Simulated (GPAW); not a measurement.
# TiRu (Pm-3m) in GPAW: band structure with PBEsol+D4

Aim: the band structure of TiRu with PBEsol+D4.

Everything below comes from runs of GPAW 26.7.0. Logs are shortened: lines on timing, memory, paths and dates and some standing lists are left out, and cuts for length are marked. The log counts tension as positive stress, the text compression.

### Step 1. The crystal as given

The structure is cubic, space group Pm-3m (No. 221). Conventional cell: a = 3.067 Å, b = 3.067 Å, c = 3.067 Å, α = 90.00°, β = 90.00°, γ = 90.00°. Around Ru (site symmetry m-3m) lie 8 Ti at 2.66 Å. Around Ti (site symmetry m-3m) lie 8 Ru at 2.66 Å.

### Step 2. Band structure, PBEsol+D4

Contents of run.py:

```python
from ase.calculators.mixing import SumCalculator
from ase.dft.bandgap import bandgap
from ase.io import read, write
from ase.units import GPa
from dftd4.ase import DFTD4
from gpaw import GPAW, PW, setup_paths

setup_paths.insert(0, '.')

atoms = read('TiRu.xyz')

calc = GPAW(mode=PW(600),
            xc='PBEsol',
            kpts={'size': (9, 9, 9), 'gamma': True},
            occupations={'name': 'methfessel-paxton', 'width': 0.1, 'order': 1},
            nbands=27,
            convergence={'density': 1e-05, 'energy': 1e-05},
            maxiter=150,
            txt='gpaw.txt')
atoms.calc = SumCalculator([calc, DFTD4(method='pbesol')])
energy = atoms.get_potential_energy()
forces = atoms.get_forces()
stress = atoms.get_stress()
calc.write('gs.gpw')
write('result.traj', atoms)
print(f'Energy: {energy:.6f} eV')
print('Forces (eV/A):')
print(forces.round(4))
print('Stress (GPa):', (stress / GPa).round(3))
print('Fermi level:', round(calc.get_fermi_level(), 4), 'eV')
print(f'Gap: {bandgap(calc)[0]:.4f} eV, direct: {bandgap(calc, direct=True)[0]:.4f} eV')

path = atoms.cell.bandpath('GXMGRX,MR', npoints=80, eps=1e-4)
bs_calc = calc.fixed_density(kpts=path, symmetry='off', nbands=38,
                             convergence={'bands': 'CBM+6.0', 'eigenstates': 1e-6}, txt='bands.txt')
bs = bs_calc.band_structure()
bs.write('bs.json')
print(f'Gap on the path: {bandgap(bs_calc)[0]:.4f} eV')
```

Contents of TiRu.xyz:

```xyz
2
Lattice="3.0670000000 0.0000000000 0.0000000000 0.0000000000 3.0670000000 0.0000000000 0.0000000000 0.0000000000 3.0670000000" Properties=species:S:1:pos:R:3 pbc="T T T"
Ru     0.0000000000      0.0000000000      0.0000000000
Ti     1.5335000000      1.5335000000      1.5335000000
```

Potentials or basis: PAW data sets generated in the run's folder for this functional, pw.

On the command line:

```console
$ gpaw-setup -f PBEsol Ru Ti
$ OMP_NUM_THREADS=1 python run.py
```

gpaw.txt:

```text
__  _  _
 | _ |_)|_||  |
 |__||  | ||/\| - 26.7.0

Input parameters:
  mode=PW(ecut=600.0),
  convergence={'density': 1e-05, 'energy': 1e-05},
  kpts=MonkhorstPack(size=(9, 9, 9), gamma=True),
  maxiter=150,
  nbands=27,
  occupations=Occupations(name='methfessel-paxton', width=0.1, order=1),
  xc=XC(name='PBEsol')

Diagonalizing LCAO Hamiltonian
Converting LCAO to pw mode
   .-------.
  /|       |
 * |       |
 | |  Ti   |
 | .-------.
 |/       /
 Ru------*

Atoms  # Å, Bohr magnetons
|   | symbol |        x |        y |        z |    initial magnetic moments |
|---|--------|----------|----------|----------|-----------------------------|
| 0 |     Ru | 0.000000 | 0.000000 | 0.000000 | ( 0.0000,  0.0000,  0.0000) |
| 1 |     Ti | 1.533500 | 1.533500 | 1.533500 | ( 0.0000,  0.0000,  0.0000) |

Unit cell  # Å
| periodic |        x |        y |        z |  lengths |    angles |
|----------|----------|----------|----------|----------|-----------|
|      yes | 3.067000 | 0.000000 | 0.000000 | 3.067000 | 90.000000 |
|      yes | 0.000000 | 3.067000 | 0.000000 | 3.067000 | 90.000000 |
|      yes | 0.000000 | 0.000000 | 3.067000 | 3.067000 | 90.000000 |

Number of symmetries: 48
Symmetry operations  # r_c * U_cc + t_c -> r_c
|    | kind |            matrix            |
|----|------|------------------------------|
|  0 |  E   |  1, 0, 0,  0, 1, 0,  0, 0, 1 |
|  1 |  σ   |  1, 0, 0,  0, 1, 0,  0, 0,-1 |
|  2 |  σ   |  1, 0, 0,  0, 0, 1,  0, 1, 0 |
|  3 |  C4  |  1, 0, 0,  0, 0, 1,  0,-1, 0 |
|  4 |  C4  |  1, 0, 0,  0, 0,-1,  0, 1, 0 |
|  5 |  σ   |  1, 0, 0,  0, 0,-1,  0,-1, 0 |
|  6 |  σ   |  1, 0, 0,  0,-1, 0,  0, 0, 1 |
|  7 |  C2  |  1, 0, 0,  0,-1, 0,  0, 0,-1 |
|  8 |  σ   |  0, 1, 0,  1, 0, 0,  0, 0, 1 |
|  9 |  C2  |  0, 1, 0,  1, 0, 0,  0, 0,-1 |
| 10 |  C3  |  0, 1, 0,  0, 0, 1,  1, 0, 0 |
| 11 |  S6  |  0, 1, 0,  0, 0, 1, -1, 0, 0 |
| 12 |  S6  |  0, 1, 0,  0, 0,-1,  1, 0, 0 |
| 13 |  C3  |  0, 1, 0,  0, 0,-1, -1, 0, 0 |
| 14 |  C4  |  0, 1, 0, -1, 0, 0,  0, 0, 1 |
| 15 |  S4  |  0, 1, 0, -1, 0, 0,  0, 0,-1 |
| 16 |  C3  |  0, 0, 1,  1, 0, 0,  0, 1, 0 |
| 17 |  S6  |  0, 0, 1,  1, 0, 0,  0,-1, 0 |
| 18 |  σ   |  0, 0, 1,  0, 1, 0,  1, 0, 0 |
| 19 |  C4  |  0, 0, 1,  0, 1, 0, -1, 0, 0 |
| 20 |  C2  |  0, 0, 1,  0,-1, 0,  1, 0, 0 |
| 21 |  S4  |  0, 0, 1,  0,-1, 0, -1, 0, 0 |
| 22 |  S6  |  0, 0, 1, -1, 0, 0,  0, 1, 0 |
| 23 |  C3  |  0, 0, 1, -1, 0, 0,  0,-1, 0 |
| 24 |  S6  |  0, 0,-1,  1, 0, 0,  0, 1, 0 |
| 25 |  C3  |  0, 0,-1,  1, 0, 0,  0,-1, 0 |
| 26 |  C4  |  0, 0,-1,  0, 1, 0,  1, 0, 0 |
| 27 |  σ   |  0, 0,-1,  0, 1, 0, -1, 0, 0 |
| 28 |  S4  |  0, 0,-1,  0,-1, 0,  1, 0, 0 |
| 29 |  C2  |  0, 0,-1,  0,-1, 0, -1, 0, 0 |
| 30 |  C3  |  0, 0,-1, -1, 0, 0,  0, 1, 0 |
| 31 |  S6  |  0, 0,-1, -1, 0, 0,  0,-1, 0 |
| 32 |  C4  |  0,-1, 0,  1, 0, 0,  0, 0, 1 |
| 33 |  S4  |  0,-1, 0,  1, 0, 0,  0, 0,-1 |
| 34 |  S6  |  0,-1, 0,  0, 0, 1,  1, 0, 0 |
| 35 |  C3  |  0,-1, 0,  0, 0, 1, -1, 0, 0 |
| 36 |  C3  |  0,-1, 0,  0, 0,-1,  1, 0, 0 |
| 37 |  S6  |  0,-1, 0,  0, 0,-1, -1, 0, 0 |
| 38 |  σ   |  0,-1, 0, -1, 0, 0,  0, 0, 1 |
| 39 |  C2  |  0,-1, 0, -1, 0, 0,  0, 0,-1 |
| 40 |  σ   | -1, 0, 0,  0, 1, 0,  0, 0, 1 |
| 41 |  C2  | -1, 0, 0,  0, 1, 0,  0, 0,-1 |
| 42 |  C2  | -1, 0, 0,  0, 0, 1,  0, 1, 0 |
| 43 |  S4  | -1, 0, 0,  0, 0, 1,  0,-1, 0 |
| 44 |  S4  | -1, 0, 0,  0, 0,-1,  0, 1, 0 |
| 45 |  C2  | -1, 0, 0,  0, 0,-1,  0,-1, 0 |
| 46 |  C2  | -1, 0, 0,  0,-1, 0,  0, 0, 1 |
| 47 |  i   | -1, 0, 0,  0,-1, 0,  0, 0,-1 |

BZ-sampling:
  Number of BZ points: 729
  Number of IBZ points: 35

  Monkhorst-Pack size: [9, 9, 9]
  Monkhorst-Pack shift: [0, 0, 0]

K-points  # in reciprocal-cell coordinates
|     |                                coordinates |     weight |
|-----|--------------------------------------------|------------|
|   0 | (  0.00000000,   0.00000000,   0.00000000) | 0.00137174 |
|   1 | (  0.11111111,   0.00000000,   0.00000000) | 0.00823045 |
|   2 | (  0.11111111,   0.11111111,   0.00000000) | 0.01646091 |
|   3 | (  0.11111111,   0.11111111,   0.11111111) | 0.01097394 |
|   4 | (  0.22222222,   0.00000000,   0.00000000) | 0.00823045 |
|   5 | (  0.22222222,   0.11111111,   0.00000000) | 0.03292181 |
|   6 | (  0.22222222,   0.11111111,   0.11111111) | 0.03292181 |
|   7 | (  0.22222222,   0.22222222,   0.00000000) | 0.01646091 |
|   8 | (  0.22222222,   0.22222222,   0.11111111) | 0.03292181 |
|   9 | (  0.22222222,   0.22222222,   0.22222222) | 0.01097394 |
| ... |                                            |            |
|  34 | (  0.44444444,   0.44444444,   0.44444444) | 0.01097394 |

Plane wave coefficients: 977
Cutoff: 600.0 eV

Spin-components: 1 (collinear spins)
Bands:           27
Projectors:      12
Spin-degeneracy: 2
Datatype:        complex128

Parallelization:
  kpt:    1
  domain: 1
  band:   1

Density:
  Valence electrons: 28.0
  Components: 1
  Grid points: [18 18 18]
  Charge: 0.0  # |e|

Potential:
  Grid points: [18 18 18]

species:
  Ru:
    name:    Ruthenium
    Z:       44.0
    valence: 16
    core:    28
    charge:  0.0  # [|e|]
    compensation charges:
      type: gauss
      rc: 0.39  # [Å]
      lmax: 2
    cutoffs:
      filter: 2.16  # [Å]
      core: 1.30  # [Å]
    projectors
    | kind |    occ | energy [eV] | rcut [Å] |
    |------|--------|-------------|----------|
    |   4s |  2.000 |     -76.260 |    1.281 |
    |   5s |  1.000 |      -4.265 |    1.281 |
    |   4p |  6.000 |     -46.387 |    1.286 |
    |   5p |  0.000 |      -0.866 |    1.286 |
    |   4d |  7.000 |      -5.218 |    1.254 |
    |    d |        |      21.994 |    1.254 |

    Using partial waves for Ru as LCAO basis

  Ti:
    name:    Titanium
    Z:       22.0
    valence: 12
    core:    10
    charge:  0.0  # [|e|]
    compensation charges:
      type: gauss
      rc: 0.38  # [Å]
      lmax: 2
    cutoffs:
      filter: 2.23  # [Å]
      core: 1.02  # [Å]
    projectors
    | kind |    occ | energy [eV] | rcut [Å] |
    |------|--------|-------------|----------|
    |   3s |  2.000 |     -62.441 |    1.270 |
    |   4s |  2.000 |      -4.477 |    1.270 |
    |   3p |  6.000 |     -38.776 |    1.058 |
    |   4p |  0.000 |      -1.449 |    1.058 |
    |   3d |  2.000 |      -4.275 |    1.058 |
    |    d |        |      22.937 |    1.058 |

    Using partial waves for Ti as LCAO basis

Reference energy: -146379.786394  # eV

eigensolver:
  PPCG
  Converge bands: occupied
  niter=2

density mixing:
  MSR1-Mixer
  Pratt-step length: 0.05
  Maximum mixing coefficient: 0.75
  Old densities: 10
  SVD Regularization: 0.005
  Good broyden scale: 1.0
  Trust region scale: 1.0
  Backstep threshold: 4.0
  History deletion threshold: 6.0
  Fourier metric: weight=20.0, sigma=0.015

occupation numbers:
  Methfessel-Paxton:
    width: 0.1000  # eV
    order: 1

poisson solver:
  ecut: 4800.0  # eV

xc functional:
  name: PBEsol with 2 nearest neighbor stencil

convergence criteria:
- Maximum integral of absolute [dens]ity change: 1e-05 electrons / valence electron
- Maximum [total energy] change in last 3 cyles: 1e-05 eV / valence electron
- Maximum integral of absolute [eigenst]ate change: 4e-08 eV^2 / valence electron
maximum number of iterations: 150

SCF iterations
|iter     | |      energy | eigst |  dens |
|---------|-|-------------|-------|-------|
|iter:   1| |  -20.717801 | +0.14 |       |
|iter:   2| |  -20.108107 | -2.40 | -1.03 |
|iter:   3| |  -19.241605 | -1.91 | -1.12 |
|iter:   4| |  -19.042024 | -2.17 | -1.44 |
|iter:   5| |  -19.041373 | -4.16 | -2.04 |
|iter:   6| |  -19.041453 | -3.75 | -2.24 |
|iter:   7| |  -19.041474c| -6.21 | -3.68 |
|iter:   8| |  -19.041481c| -6.91 | -3.80 |
|iter:   9| |  -19.041481c| -8.47c| -4.74 |
|iter:  10| |  -19.041481c| -8.95c| -5.34c|

Converged in 10 steps
Energy contributions relative to reference atoms: (reference = -146379.786394)

Energy contributions:
  Kinetic:           1.267804
  Coulomb:          -5.677020
  Zero:             -0.088953
  External:          0.000000
  Xc:              -14.543858
  Entropy:           0.000819
  Spinorbit:         0.000000
  ----------------------------
  Free energy:     -19.041208
  Extrapolated:    -19.041481

dipole moment: (-10.735354, -10.735354, -10.735354)  # |e|*Ang

Fermi level: 11.456
Eigenvalues  # (at kpt = [0.000, 0.000, 0.000])
| band index |      eig [eV] | occ [0-2] |
|------------|---------------|-----------|
|          0 |       -61.083 |     2.000 |
|        ... |               |           |
|          6 |       -21.651 |     2.000 |
|          7 |       -21.651 |     2.000 |
|          8 |         4.279 |     2.000 |
|          9 |         6.556 |     2.000 |
|         10 |         6.556 |     2.000 |
|         11 |        10.023 |     2.000 |
|         12 |        10.023 |     2.000 |
|         13 |        10.023 |     2.000 |
|         14 |        12.996 |    -0.000 |
|         15 |        12.996 |    -0.000 |
|         16 |        14.752 |     0.000 |
|         17 |        14.752 |     0.000 |
|         18 |        14.752 |     0.000 |
|         19 |        20.862 |     0.000 |
|         20 |        20.862 |     0.000 |
|         21 |        20.862 |     0.000 |
|        ... |               |           |
|         26 |        29.452 |     0.000 |

No gap
No difference between direct/indirect transitions

Forces  # eV/Ang
|        x |       y |        z |
|----------|---------|----------|
| -0.00000 | 0.00000 | -0.00000 |  # Ru   0
|  0.00000 | 0.00000 |  0.00000 |  # Ti   1

Stress tensor  # eV/Ang^3
|         x |         y |        z |
|-----------|-----------|----------|
|  0.027836 | -0.000000 | 0.000000 |
| -0.000000 |  0.027836 | 0.000000 |
|  0.000000 |  0.000000 | 0.027836 |

# Writing to gs.gpw (mode='')
```

Run time: 46 s. Hardware: 1 thread of Arm Neoverse V1, shared host; peak memory 0.24 GiB.

Results:

```yaml
Free_energy: -19.4590 eV
Pressure: -6.6 GPa
Band_gap_along_the_path: none (metal or under the smearing width)
Dispersion_energy_per_atom: -0.209 eV
```

Levels at the corners of the path, in eV from the Fermi level:
| point | band 11 | band 12 | band 13 | band 14 | band 15 | band 16 | band 17 | band 18 |
| --- | --- | --- | --- | --- | --- | --- | --- | --- |
| Γ | -4.90 | -1.43 | -1.43 | -1.43 | 1.54 | 1.54 | 3.30 | 3.30 |
| X | -3.12 | -1.67 | -1.67 | -0.90 | -0.48 | 0.69 | 0.69 | 1.88 |
| M | -3.02 | -3.02 | 0.50 | 0.96 | 1.32 | 1.32 | 1.91 | 2.87 |
| Γ | -4.90 | -1.43 | -1.43 | -1.43 | 1.54 | 1.54 | 3.30 | 3.30 |
| R | -3.38 | -1.40 | -1.40 | -1.40 | 0.58 | 0.58 | 2.95 | 2.95 |
| X | -3.12 | -1.67 | -1.67 | -0.90 | -0.48 | 0.69 | 0.69 | 1.88 |
| M | -3.02 | -3.02 | 0.50 | 0.96 | 1.32 | 1.32 | 1.91 | 2.87 |
| R | -3.38 | -1.40 | -1.40 | -1.40 | 0.58 | 0.58 | 2.95 | 2.95 |

Caveat: this smearing can pin the Fermi level at a band edge; pairwise dispersion overbinds metals, which lowers pressure and volume.
